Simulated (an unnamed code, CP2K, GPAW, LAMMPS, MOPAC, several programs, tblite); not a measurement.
**What each method gives for Zn3CdSe4 (P-43m)**

An 8-atom cell of Zn3CdSe4 (P-43m) from a materials database, relaxed with r2SCAN in the unnamed code, was computed with several methods. The symmetry is P-43m (No. 215, cubic); conventional cell a = 5.783 Å, 24.17 Å³ an atom. Around Zn lie 4 Se at 2.47 Å; around Cd lie 4 Se at 2.62 Å; around Se lie 3 Zn at 2.47 Å and 1 Cd at 2.62 Å. The values are computed, spin-unpolarised, and not measurements.

```
Zn Cd Se
1.0
     5.78266    0.00000    0.00000
     0.00000    5.78266    0.00000
     0.00000    0.00000    5.78266
Zn Cd Se
3 1 4
Direct
  0.00000 0.50000 0.50000
  0.50000 0.50000 0.00000
  0.50000 0.00000 0.50000
  0.00000 0.00000 0.00000
  0.73853 0.73853 0.26147
  0.73853 0.26147 0.73853
  0.26147 0.73853 0.73853
  0.26147 0.26147 0.26147
```

Gaps and times are for a single point on this cell; volume and bulk modulus come from each method's own relaxation or energy curve at fixed shape, which is too stiff where a cell has free coordinates or axes. Times are rough, from shared hosts (Arm Neoverse V2), and each method has its own mesh and cell size. A dagger marks a closed or tiny gap in a crystal that DFT finds insulating: a failure of the method or a wrong SCF state. A double dagger marks a value from a curve with shape and coordinates held. A star marks a curve whose lowest point is an end point. PM6 (MOPAC), PM7 (MOPAC), GFN1-xTB (tblite), GFN2-xTB (tblite) treat a cluster of cells at its zone centre, which samples few k points: where these miss a band edge, the gap comes out too large for that reason alone. Gaps from k meshes are read at a limited set of points (mesh, symmetry points, PBE's band edges), so each method's own least gap may be somewhat smaller. Force fields have no electrons; where one was fitted to this phase, its volume and modulus reflect the fit. xTB and the PM methods were fitted mostly to molecules, and can miss a solid's gap by electronvolts. Minimal bases can be far off for gaps. GLLB-SC's gap includes the derivative discontinuity. d marks a direct gap, i an indirect one (no mark: not told apart), a dash a value that wasn't computed or didn't pass its checks.

```tsv
method	kind	gap (eV)	own volume (Å³/atom)	bulk modulus (GPa)	atoms computed	processor time
CdTeZnSeHgS0.sw (LAMMPS)	force field	–	23.90	68‡	8	–
PM7 (MOPAC)	semi-empirical	0.72	24.17‡	84‡	64	–
GFN1-xTB (tblite)	tight binding	0.00†	26.37*‡	–	64	–
light PBE (260 eV, its own mesh)	light plane-wave	1.06 d	–	–	8	3.8 s
GFN2-xTB (tblite)	tight binding	3.29	26.42*‡	–	64	–
PM6 (MOPAC)	semi-empirical	2.46	–	–	64	–
PBE/SZV (CP2K)	small basis	1.47 d	26.49*‡	–	8	–
PBE	semilocal	1.03 d	25.01	53‡	8	15 s
r2SCAN	semilocal	1.57 d	24.17	61‡	8	31 s
PBE/DZVP (CP2K)	small basis	1.05 d	25.38‡	50‡	8	–
GLLB-SC (GPAW)	model potential	1.96	–	–	8	–
```

Against r2SCAN (1.57 eV) and with closed or daggered gaps left aside, the nearest gap at the points sampled is that of PBE/SZV (CP2K) (-0.10 eV) and the farthest that of GFN2-xTB (tblite) (+1.72 eV). r2SCAN is only a yardstick of convenience: semilocal gaps usually lie below measured ones, which GLLB-SC and hybrids aim to mend.

Volumes against r2SCAN's: CdTeZnSeHgS0.sw (LAMMPS) -1.1 %, PBE +3.5 %.

The runs are scalar-relativistic, without spin-orbit coupling.
